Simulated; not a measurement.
Runs of the program on MnNi3. Symmetry: Pm-3m, No. 221, cubic system. The conventional cell has a = 3.593 Å, b = 3.593 Å, c = 3.593 Å, α = 90.00°, β = 90.00°, γ = 90.00°. Ni (site symmetry 4/mmm) is surrounded by 8 Ni at 2.54 Å and 4 Mn at 2.54 Å. Around Mn (site symmetry m-3m) lie 12 Ni at 2.54 Å.

| task | level | cutoff (eV) | basis error allowed | pressure (GPa) | moment (μB) |
| --- | --- | --- | --- | --- | --- |
| band structure | PBEsol | 273 | 0.002 eV/atom | -13.0 | 4.82 |
| band structure | r2SCAN | 273 | 0.002 eV/atom | (a) | 5.65 |
| band structure | LDA | 274 | 0.002 eV/atom | -20.7 | 4.59 |
| single point | PBEsol | 296 | 0.001 eV/atom | -13.0 | 4.82 |

Alike in all rows: potentials or basis all-electron LAPW, scalar-relativistic; spin collinear, ferromagnetic start; cell as given; k mesh 7 × 7 × 7; smearing fermi-dirac 0.05 eV.

Q: Estimate the missing entries.

A: (a) -6.3.

Not every run made on this cell is shown here.

Run times: 4 timed runs behind this (inputs of 4 atoms) needed 13 to 23 s of wall time each, on 4 threads of Arm Neoverse V1 or Arm Neoverse V2. Of these: LDA band structure, 13 s; r2SCAN band structure, 23 s. This isn't a like-for-like benchmark. The hosts were shared with other jobs. The program was a development build.
